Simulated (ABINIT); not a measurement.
# HgSe (F-43m) in ABINIT: reference runs

Reference runs on HgSe: the cell as given and a disturbed copy.

All numbers are computed with ABINIT 10.8.3 (patched build); they aren't measurements. Logs are shortened: lines on timing, memory, paths and dates and some standing lists are left out, and cuts for length are marked. The log counts tension as positive stress, the text compression.

## 1. Starting point

Symmetry: F-43m, No. 216, cubic system. The conventional cell has a = 6.078 Å, b = 6.078 Å, c = 6.078 Å, α = 90.00°, β = 90.00°, γ = 90.00°. Hg (site symmetry -43m) has 4 Se at 2.63 Å as nearest neighbours. Se (site symmetry -43m) is surrounded by 4 Hg at 2.63 Å.

## 2. Single point, PBE

The input, run.abi:

```
# Pseudopotentials
pp_dirpath "./"
pseudos "Hg.GGA_PBE-JTH.xml, Se.GGA_PBE-JTH.xml"

# Structure
structure "poscar:POSCAR"
natom 2

# Plane-wave basis
ecut 19.0
pawecutdg 38.0

# k points
kptopt 1
ngkpt 8 8 8
nshiftk 1
shiftk 0.0 0.0 0.0

# Exchange and correlation
ixc 11

# Bands and occupations
nband 13
occopt 3
tsmear 0.05 eV

# SCF cycle
nstep 100
tolvrs 1.0e-9

# Output
iomode 3
prtwf 0
prteig 0
prtebands 0
enunit 2
prtden 1
prtvha 1
prtvclmb 1
prtpot 1
```

The input, POSCAR:

```
HgSe
1.0
    0.0000000000      3.0390000000      3.0390000000
    3.0390000000      0.0000000000      3.0390000000
    3.0390000000      3.0390000000      0.0000000000
Hg Se
1 1
Direct
    0.0000000000      0.0000000000      0.0000000000  Hg
    0.7500000000      0.7500000000      0.7500000000  Se
```

Potentials or basis: JTH PAW PBE v2.0.

Command:

```sh
> abinit run.abi > log 2>&1
```

run.abo:

```text
.Version 10.8.3 of ABINIT
 Symmetries : space group F-4 3 m (#216); Bravais cF (face-center cubic)
================================================================================
 Values of the parameters that define the memory need of the present run
     intxc =       0    ionmov =       0      iscf =      17    lmnmax =      18
     lnmax =       6     mgfft =      32  mpssoang =       3    mqgrid =    3001
     natom =       2  nloc_mem =       2    nspden =       1   nspinor =       1
    nsppol =       1      nsym =      24    n1xccc =       1    ntypat =       2
    occopt =       3   xclevel =       2
       mpw =        1514          nfft =       32768          nkpt =          29
 PAW method is used; the additional fine FFT grid is defined by:
   mgfftf=        48    nfftf =    110592
================================================================================
================================================================================

--------------------------------------------------------------------------------
------------- Echo of variables that govern the present computation ------------
--------------------------------------------------------------------------------
 -outvars: echo values of preprocessed input variables --------
            acell      1.0000000000E+00  1.0000000000E+00  1.0000000000E+00 Bohr
              amu      2.00590000E+02  7.89600000E+01
             ecut      1.90000000E+01 Hartree
           enunit           2
              ixc          11
         kptrlatt        8    0    0      0    8    0      0    0    8
          kptrlen      6.49732442E+01
            natom           2
            nband          13
            ngfft          32      32      32
          ngfftdg          48      48      48
             nkpt          29
            nstep         100
             nsym          24
           ntypat           2
           occopt           3
        pawecutdg      3.80000000E+01 Hartree
         pawxcdev           0
        prtebands           0
           prteig           0
           prtpot           1
         prtvclmb           1
           prtvha           1
            prtwf           0
            rprim      0.0000000000E+00  5.7428776966E+00  5.7428776966E+00
                       5.7428776966E+00  0.0000000000E+00  5.7428776966E+00
                       5.7428776966E+00  5.7428776966E+00  0.0000000000E+00
          spgroup         216
           tolvrs      1.00000000E-09
           tsmear      1.83746611E-03 Hartree
            typat      1  2
           useylm           1
           xangst      0.0000000000E+00  0.0000000000E+00  0.0000000000E+00
                       4.5585000000E+00  4.5585000000E+00  4.5585000000E+00
            xcart      0.0000000000E+00  0.0000000000E+00  0.0000000000E+00
                       8.6143165450E+00  8.6143165450E+00  8.6143165450E+00
             xred      0.0000000000E+00  0.0000000000E+00  0.0000000000E+00
                       7.5000000000E-01  7.5000000000E-01  7.5000000000E-01
            znucl       80.00000   34.00000

================================================================================

 chkinp: Checking input parameters for consistency.

================================================================================
== DATASET  1 ==================================================================

--- !DatasetInfo
iteration_state: {dtset: 1, }
dimensions: {natom: 2, nkpt: 29, mband: 13, nsppol: 1, nspinor: 1, nspden: 1, mpw: 1514, }
cutoff_energies: {ecut:  19.0, pawecutdg:  38.0, }
electrons: {nelect:   1.80000000E+01, charge:   0.00000000E+00, occopt:   3.00000000E+00, tsmear:   1.83746611E-03, }
meta: {optdriver: 0, ionmov: 0, optcell: 0, iscf: 17, paral_kgb: 0, }
...

 Exchange-correlation functional for the present dataset will be:
  GGA: Perdew-Burke-Ernzerhof functional - ixc=11
  J.P.Perdew, K.Burke, M.Ernzerhof, PRL 77, 3865 (1996)

 Real(R)+Recip(G) space primitive vectors, cartesian coordinates (Bohr,Bohr^-1):
 R(1)=  0.0000000  5.7428777  5.7428777  G(1)= -0.0870644  0.0870644  0.0870644
 R(2)=  5.7428777  0.0000000  5.7428777  G(2)=  0.0870644 -0.0870644  0.0870644
 R(3)=  5.7428777  5.7428777  0.0000000  G(3)=  0.0870644  0.0870644 -0.0870644
 Unit cell volume ucvol=  3.7880761E+02 bohr^3
 Angles (23,13,12)=  6.00000000E+01  6.00000000E+01  6.00000000E+01 degrees

 Coarse grid specifications (used for wave-functions):

 getcut: wavevector=  0.0000  0.0000  0.0000  ngfft=  32  32  32
         ecut(hartree)=     19.000   => boxcut(ratio)=   2.00800

 Fine grid specifications (used for densities):

 getcut: wavevector=  0.0000  0.0000  0.0000  ngfft=  48  48  48
         ecut(hartree)=     38.000   => boxcut(ratio)=   2.12980

--- Pseudopotential description ------------------------------------------------
- pspini: atom type   1  psp file is ./Hg.GGA_PBE-JTH.xml
 Pseudopotential format is: paw10
[... 69 lines left out ...]
iteration_state: {dtset: 1, }
comment   : Summary of ground state results
lattice_vectors:
- [  0.0000000,   5.7428777,   5.7428777, ]
- [  5.7428777,   0.0000000,   5.7428777, ]
- [  5.7428777,   5.7428777,   0.0000000, ]
lattice_lengths: [   8.12166,    8.12166,    8.12166, ]
lattice_angles: [ 60.000,  60.000,  60.000, ] # degrees, (23, 13, 12)
lattice_volume:   3.7880761E+02
convergence: {deltae:  4.839E-12, res2:  5.238E-10, residm:  3.918E-08, diffor: null, }
etotal    :  -5.18110741E+01
entropy   :   0.00000000E+00
fermie    :   5.16608142E-02
cartesian_stress_tensor: # hartree/bohr^3
- [ -1.65623738E-04,   0.00000000E+00,   0.00000000E+00, ]
- [  0.00000000E+00,  -1.65623738E-04,   0.00000000E+00, ]
- [  0.00000000E+00,   0.00000000E+00,  -1.65623738E-04, ]
pressure_GPa:   4.8728E+00
xred      :
- [  0.0000E+00,   0.0000E+00,   0.0000E+00, Hg]
- [  7.5000E-01,   7.5000E-01,   7.5000E-01, Se]
cartesian_forces: # hartree/bohr
- [ -3.66302260E-30,   2.19781356E-30,  -7.32604520E-31, ]
- [  3.66302260E-30,  -2.19781356E-30,   7.32604520E-31, ]
force_length_stats: {min:   4.33414679E-30, max:   4.33414679E-30, mean:   4.33414679E-30, }
...

 Integrated electronic density in atomic spheres:
 ------------------------------------------------
 Atom  Sphere_radius  Integrated_density
    1        2.40020          9.97857054
    2        2.21132          3.91283091

================================================================================

 ----iterations are completed or convergence reached----

 Mean square residual over all n,k,spin=   16.048E-11; max=  39.178E-09
 reduced coordinates (array xred) for    2 atoms
       0.000000000000      0.000000000000      0.000000000000
       0.750000000000      0.750000000000      0.750000000000
 rms dE/dt=  2.9947E-29; max dE/dt=  1.6829E-29; dE/dt below (all hartree)
    1      -0.000000000000     -0.000000000000      0.000000000000
    2       0.000000000000     -0.000000000000      0.000000000000

 cartesian coordinates (angstrom) at end:
    1      0.00000000000000     0.00000000000000     0.00000000000000
    2      4.55850000000000     4.55850000000000     4.55850000000000

 cartesian forces (hartree/bohr) at end:
    1     -0.00000000000000     0.00000000000000    -0.00000000000000
    2      0.00000000000000    -0.00000000000000     0.00000000000000
 frms,max,avg= 2.5023208E-30 3.6630226E-30   0.000E+00  0.000E+00  0.000E+00 h/b

 cartesian forces (eV/Angstrom) at end:
    1     -0.00000000000000     0.00000000000000    -0.00000000000000
    2      0.00000000000000    -0.00000000000000     0.00000000000000
 frms,max,avg= 1.2867451E-28 1.8836020E-28   0.000E+00  0.000E+00  0.000E+00 e/A
 length scales=  1.000000000000  1.000000000000  1.000000000000 bohr
              =  0.529177210544  0.529177210544  0.529177210544 angstroms
 Fermi (or HOMO) energy (hartree) =   0.05166   Average Vxc (hartree)=  -0.32928
 Eigenvalues (hartree) for nkpt=  29  k points:
 kpt#   1, nband= 13, wtk=  0.00195, kpt=  0.0000  0.0000  0.0000 (reduced coord)
  -0.44575   -0.21417   -0.21417   -0.21417   -0.18679   -0.18679    0.01541    0.04964
   0.04964    0.04964    0.25168    0.25168    0.25168
      occupation numbers for kpt#   1
   2.00000    2.00000    2.00000    2.00000    2.00000    2.00000    2.00000    1.49995
   1.49995    1.49995    0.00000    0.00000    0.00000
 prteigrs : prtvol=0 or 1, do not print more k-points.

 Fermi (or HOMO) energy (eV) =   1.40576   Average Vxc (eV)=  -8.96013
 Eigenvalues (   eV  ) for nkpt=  29  k points:
 kpt#   1, nband= 13, wtk=  0.00195, kpt=  0.0000  0.0000  0.0000 (reduced coord)
 -12.12946   -5.82773   -5.82773   -5.82773   -5.08282   -5.08282    0.41940    1.35084
   1.35084    1.35084    6.84852    6.84852    6.84852
 prteigrs : prtvol=0 or 1, do not print more k-points.

--- !EnergyTerms
iteration_state     : {dtset: 1, }
comment             : Components of total free energy in Hartree
kinetic             :  1.39672073308996E+01
hartree             :  1.20776452203079E+01
xc                  : -9.55411066103236E+00
Ewald energy        : -4.09530727763868E+01
psp_core            :  3.51474053495514E+00
local_psp           : -3.42785582150235E+01
PAW spherical_terms :  3.41506975718276E+00
internal            : -5.18110788090973E+01
'-kT*entropy'       : -2.20619514220580E-05
total_energy        : -5.18111008710487E+01
total_energy_eV     : -1.40985187763159E+03
...

--- !EnergyTermsDC
iteration_state     : {dtset: 1, }
comment             : '"Double-counting" decomposition of free energy'
band_energy         : -3.08238791725621E+00
Ewald energy        : -4.09530727763868E+01
psp_core            :  3.51474053495514E+00
xc_dc               : -1.41118440888699E+01
PAW spherical_terms :  2.82151217056036E+00
internal            : -5.18110520769974E+01
'-kT*entropy'       : -2.20619514220580E-05
total_energy_dc     : -5.18110741389488E+01
total_energy_dc_eV  : -1.40985115021409E+03
...

--- !EnergyTermsWithPAWCore
iteration_state     : {dtset: 1, }
comment             : 'Components of total free energy, including PAW core contributions'
Total energy        : -2.20528228405334E+04
Total energy DC     : -2.20528228138013E+04
Total energy (eV)   : -6.00087880127947E+05
Total energy DC (eV): -6.00087879400530E+05
...

 Cartesian components of stress tensor (hartree/bohr^3)
  sigma(1 1)= -1.65623738E-04  sigma(3 2)=  0.00000000E+00
  sigma(2 2)= -1.65623738E-04  sigma(3 1)=  0.00000000E+00
  sigma(3 3)= -1.65623738E-04  sigma(2 1)=  0.00000000E+00

-Cartesian components of stress tensor (GPa)         [Pressure=  4.8728E+00 GPa]
- sigma(1 1)= -4.87281859E+00  sigma(3 2)=  0.00000000E+00
- sigma(2 2)= -4.87281859E+00  sigma(3 1)=  0.00000000E+00
- sigma(3 3)= -4.87281859E+00  sigma(2 1)=  0.00000000E+00

== END DATASET(S) ==============================================================
================================================================================

 -outvars: echo values of variables after computation  --------
            acell      1.0000000000E+00  1.0000000000E+00  1.0000000000E+00 Bohr
           etotal     -5.1811074139E+01
            fcart     -3.6630226025E-30  2.1978135615E-30 -7.3260452049E-31
                       3.6630226025E-30 -2.1978135615E-30  7.3260452049E-31
            rprim      0.0000000000E+00  5.7428776966E+00  5.7428776966E+00
                       5.7428776966E+00  0.0000000000E+00  5.7428776966E+00
                       5.7428776966E+00  5.7428776966E+00  0.0000000000E+00
           strten     -1.6562373756E-04 -1.6562373756E-04 -1.6562373756E-04
                       0.0000000000E+00  0.0000000000E+00  0.0000000000E+00
           xangst      0.0000000000E+00  0.0000000000E+00  0.0000000000E+00
                       4.5585000000E+00  4.5585000000E+00  4.5585000000E+00
             xred      0.0000000000E+00  0.0000000000E+00  0.0000000000E+00
                       7.5000000000E-01  7.5000000000E-01  7.5000000000E-01
 Calculation completed.
```

Run time: 52 s. Hardware: 1 thread of Intel Xeon at 2.70GHz, shared host; peak memory 0.14 GiB.

What came out:

```
Free energy                                           : -1409.8512 eV
Pressure                                              : 4.9 GPa
Band gap on the k mesh                                : none (metal or under the smearing width)
Valence electrons inside the program's atomic spheres : Hg 9.98; Se 3.91
```

Levels at points of the mesh, in eV from the Fermi level:
```tsv
k point	band 7	band 8	band 9	band 10	band 11	band 12
(0.00, 0.00, 0.00)	-0.99	-0.05	-0.05	-0.05	5.44	5.44
(0.50, 0.00, 0.00)	-5.58	-1.03	-1.03	1.06	6.21	6.21
(0.50, 0.50, 0.00)	-5.16	-2.37	-2.37	2.73	2.95	8.43
```

Spin-orbit coupling is left out, which matters for the levels of Hg.

(Part 1 of 2 ends here.)
